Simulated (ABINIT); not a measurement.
# TiO (P-6m2) in ABINIT: convergence with nband

Aim: find how far nband must go before the results for TiO settle, at LDA. This setting moves, with any that are tied to it; all else stays.

Program: ABINIT 10.8.3 (patched build). These are calculated values, not measurements. Logs are shortened: lines on timing, memory, paths and dates and some standing lists are left out, and cuts for length are marked. The log counts tension as positive stress, the text compression.

## 1. Starting point

Symmetry: P-6m2, No. 187, hexagonal system. The conventional cell has a = 3.031 Å, b = 3.031 Å, c = 3.238 Å, α = 90.00°, β = 90.00°, γ = 120.00°. Around Ti (site symmetry -6m2) lie 6 O at 2.38 Å. O (site symmetry -6m2) is surrounded by 6 Ti at 2.38 Å.

## 2. With nband 10

File run.abi:

```
# Pseudopotentials
pp_dirpath "./"
pseudos "Ti.LDA_PW-JTH.xml, O.LDA_PW-JTH.xml"

# Structure
acell 3.031 3.031 3.2377 Angstrom
rprim
     1.0000000000     0.0000000000     0.0000000000
    -0.5000000000     0.8660254038     0.0000000000
     0.0000000000     0.0000000000     1.0000000000
ntypat 2
znucl 22 8
natom 2
typat 1 2
xcart
     1.5155000002     0.8749743329     0.0000000000
     0.0000000000     0.0000000000     1.6188500000 Angstrom

# Plane-wave basis
ecut 23.0
pawecutdg 45.0

# k points
kptopt 1
ngkpt 10 10 8
nshiftk 1
shiftk 0.0 0.0 0.0

# Exchange and correlation
ixc 7

# Bands and occupations
nband 10
occopt 3
tsmear 0.05 eV

# SCF cycle
nstep 100
tolvrs 1.0e-9

# Output
iomode 3
prtwf 0
prtden 0
prteig 0
prtebands 0
enunit 1
```

Potentials or basis: JTH PAW LDA v2.0.

Launch:

```console
> abinit run.abi > log 2>&1
```

run.abo:

```text
.Version 10.8.3 of ABINIT
 Symmetries : space group P-6 m 2 (#187); Bravais hP (primitive hexag.)
================================================================================
 Values of the parameters that define the memory need of the present run
     intxc =       0    ionmov =       0      iscf =      17    lmnmax =      18
     lnmax =       6     mgfft =      30  mpssoang =       3    mqgrid =    3001
     natom =       2  nloc_mem =       2    nspden =       1   nspinor =       1
    nsppol =       1      nsym =      12    n1xccc =       1    ntypat =       2
    occopt =       3   xclevel =       1
       mpw =         928          nfft =       21870          nkpt =          70
 PAW method is used; the additional fine FFT grid is defined by:
   mgfftf=        40    nfftf =     51840
================================================================================
================================================================================

--------------------------------------------------------------------------------
------------- Echo of variables that govern the present computation ------------
--------------------------------------------------------------------------------
 -outvars: echo values of preprocessed input variables --------
            acell      5.7277598876E+00  5.7277598876E+00  6.1183662779E+00 Bohr
              amu      4.78800000E+01  1.59994000E+01
             ecut      2.30000000E+01 Hartree
           enunit           1
                       outvar_i_n : Printing only first  50 k-points.
              ixc           7
                       outvar_i_n : Printing only first  50 k-points.
         kptrlatt       10    0    0      0   10    0      0    0    8
          kptrlen      4.89469302E+01
            natom           2
            nband          10
            ngfft          27      27      30
          ngfftdg          36      36      40
             nkpt          70
            nstep         100
             nsym          12
           ntypat           2
                       prtocc : prtvol=0, do not print more k-points.
[... 190 lines left out ...]
Ewald energy        : -5.54242365493789E+01
psp_core            :  3.04595789869984E+00
local_psp           : -4.71768242580441E+01
PAW spherical_terms :  8.36689582953679E-01
internal            : -7.49408594377977E+01
'-kT*entropy'       : -3.69016383512415E-05
total_energy        : -7.49408963394361E+01
total_energy_eV     : -2.03924567591242E+03
...

--- !EnergyTermsDC
iteration_state     : {dtset: 1, }
comment             : '"Double-counting" decomposition of free energy'
band_energy         : -9.64736485141621E+00
Ewald energy        : -5.54242365493789E+01
psp_core            :  3.04595789869984E+00
xc_dc               : -1.35424093662245E+01
PAW spherical_terms :  6.27191729249666E-01
internal            : -7.49408611390701E+01
'-kT*entropy'       : -3.69016383512415E-05
total_energy_dc     : -7.49408980407085E+01
total_energy_dc_eV  : -2.03924572220640E+03
...

--- !EnergyTermsWithPAWCore
iteration_state     : {dtset: 1, }
comment             : 'Components of total free energy, including PAW core contributions'
Total energy        : -9.26880987669253E+02
Total energy DC     : -9.26880989370526E+02
Total energy (eV)   : -2.52217165595244E+04
Total energy DC (eV): -2.52217166058184E+04
...

 Cartesian components of stress tensor (hartree/bohr^3)
  sigma(1 1)=  1.28904538E-03  sigma(3 2)=  0.00000000E+00
  sigma(2 2)=  1.28904538E-03  sigma(3 1)=  0.00000000E+00
  sigma(3 3)=  2.01240549E-03  sigma(2 1)=  0.00000000E+00

-Cartesian components of stress tensor (GPa)         [Pressure= -4.5019E+01 GPa]
- sigma(1 1)=  3.79250244E+01  sigma(3 2)=  0.00000000E+00
- sigma(2 2)=  3.79250244E+01  sigma(3 1)=  0.00000000E+00
- sigma(3 3)=  5.92070137E+01  sigma(2 1)=  0.00000000E+00

== END DATASET(S) ==============================================================
================================================================================

 -outvars: echo values of variables after computation  --------
            acell      5.7277598876E+00  5.7277598876E+00  6.1183662779E+00 Bohr
           etotal     -7.4940898041E+01
            fcart      0.0000000000E+00  0.0000000000E+00 -0.0000000000E+00
                       0.0000000000E+00  0.0000000000E+00 -0.0000000000E+00
            rprim      1.0000000000E+00  0.0000000000E+00  0.0000000000E+00
                      -5.0000000000E-01  8.6602540380E-01  0.0000000000E+00
                       0.0000000000E+00  0.0000000000E+00  1.0000000000E+00
           strten      1.2890453788E-03  1.2890453781E-03  2.0124054913E-03
                       0.0000000000E+00  0.0000000000E+00  0.0000000000E+00
           xangst      1.5155000002E+00  8.7497433290E-01  0.0000000000E+00
                       1.9999984757E-10 -7.2600183353E-11  1.6188500000E+00
             xred      6.6666666672E-01  3.3333333331E-01  0.0000000000E+00
                       5.2155761191E-11 -2.7658024019E-11  5.0000000000E-01
 Calculation completed.
```

Run time: 25 s. Hardware: 1 thread of Arm Neoverse V2, shared host; peak memory 0.09 GiB.

What came out:

| Item | Value |
| --- | --- |
| Free energy | -2039.2457 eV |
| Pressure | -45.0 GPa |
| Band gap on the k mesh | none (metal or under the smearing width) |
| Valence electrons inside the program's atomic spheres | Ti 9.99; O 4.43 |

## 3. With nband 11

run.abi: that of step 2 with these lines changed.

```diff
@@ -32,3 +32,3 @@
 # Bands and occupations
-nband 10
+nband 11
 occopt 3
```

Potentials or basis: JTH PAW LDA v2.0.

Launch:

```console
> abinit run.abi > log 2>&1
```

Run time: 22 s. Hardware: 1 thread of Arm Neoverse V2, shared host; peak memory 0.09 GiB.

The run converged. Its results:

- Free energy: -2039.2458 eV
- Pressure: -45.0 GPa
- Band gap on the k mesh: none (metal or under the smearing width)
- Valence electrons inside the program's atomic spheres: Ti 9.99; O 4.43

## 4. With nband 12

run.abi: that of step 3 with these lines changed.

```diff
@@ -32,3 +32,3 @@
 # Bands and occupations
-nband 11
+nband 12
 occopt 3
```

Launch:

```console
> abinit run.abi > log 2>&1
```

Wall time 23 s (1 thread of Arm Neoverse V2, shared host); peak memory 0.1 GiB.

The run converged. Its results:

```
Free energy                                           : -2039.2458 eV
Pressure                                              : -45.0 GPa
Band gap on the k mesh                                : none (metal or under the smearing width)
Valence electrons inside the program's atomic spheres : Ti 9.99; O 4.43
```

## 5. With nband 13

run.abi: that of step 4 with these lines changed.

```diff
@@ -32,3 +32,3 @@
 # Bands and occupations
-nband 12
+nband 13
 occopt 3
```

Launch:

```console
> abinit run.abi > log 2>&1
```

It took 26 s on 1 thread of Arm Neoverse V2, shared host; peak memory 0.1 GiB.

It converged, with:

- Free energy: -2039.2458 eV
- Pressure: -45.0 GPa
- Band gap on the k mesh: none (metal or under the smearing width)
- Valence electrons inside the program's atomic spheres: Ti 9.99; O 4.43

## 6. With nband 14

run.abi: that of step 5 with these lines changed.

```diff
@@ -32,3 +32,3 @@
 # Bands and occupations
-nband 13
+nband 14
 occopt 3
```

Potentials or basis: JTH PAW LDA v2.0.

Launch:

```console
> abinit run.abi > log 2>&1
```

Run time: 26 s. Hardware: 1 thread of Arm Neoverse V2, shared host; peak memory 0.1 GiB.

It converged, with:

* Free energy: -2039.2458 eV
* Pressure: -45.0 GPa
* Band gap on the k mesh: none (metal or under the smearing width)
* Valence electrons inside the program's atomic spheres: Ti 9.99; O 4.43

## 7. With nband 17

run.abi: that of step 6 with these lines changed.

```diff
@@ -32,3 +32,3 @@
 # Bands and occupations
-nband 14
+nband 17
 occopt 3
```

Launch:

```console
> abinit run.abi > log 2>&1
```

It took 31 s on 1 thread of Arm Neoverse V2, shared host; peak memory 0.1 GiB.

Results (log left out):

- Free energy: -2039.2458 eV
- Pressure: -45.0 GPa
- Band gap on the k mesh: none (metal or under the smearing width)
- Valence electrons inside the program's atomic spheres: Ti 9.99; O 4.43

## 8. With nband 23

run.abi: that of step 7 with these lines changed.

```diff
@@ -32,3 +32,3 @@
 # Bands and occupations
-nband 17
+nband 23
 occopt 3
```

Launch:

```console
> abinit run.abi > log 2>&1
```

Run time: 39 s. Hardware: 1 thread of Arm Neoverse V2, shared host; peak memory 0.11 GiB.

Results (log left out):

- Free energy: -2039.2458 eV
- Pressure: -45.0 GPa
- Band gap on the k mesh: none (metal or under the smearing width)
- Valence electrons inside the program's atomic spheres: Ti 9.99; O 4.43

## 9. Result

| nband | energy less the tightest run, at zero smearing (meV/atom) | SCF cycles | CPU time (s) | peak memory (GiB) |
| --- | --- | --- | --- | --- |
| 10 | 0.00 | 20 | 25 | 0.09 |
| 11 | 0.00 | 15 | 22 | 0.09 |
| 12 | 0.00 | 15 | 23 | 0.1 |
| 13 | 0.00 | 16 | 26 | 0.1 |
| 14 | 0.00 | 14 | 26 | 0.1 |
| 17 | 0.00 | 14 | 31 | 0.1 |
| 23 | 0.00 | 13 | 39 | 0.11 |

Against the tightest run, the energy stays within 1 meV/atom from 10 on. The tightest run that finished is the yardstick and may itself not be fully converged.

Caveats: the pressure on the cell as given is tens of GPa; semilocal functionals often make such compounds metallic where correlation or magnetic order opens a gap, which also shifts bond lengths.
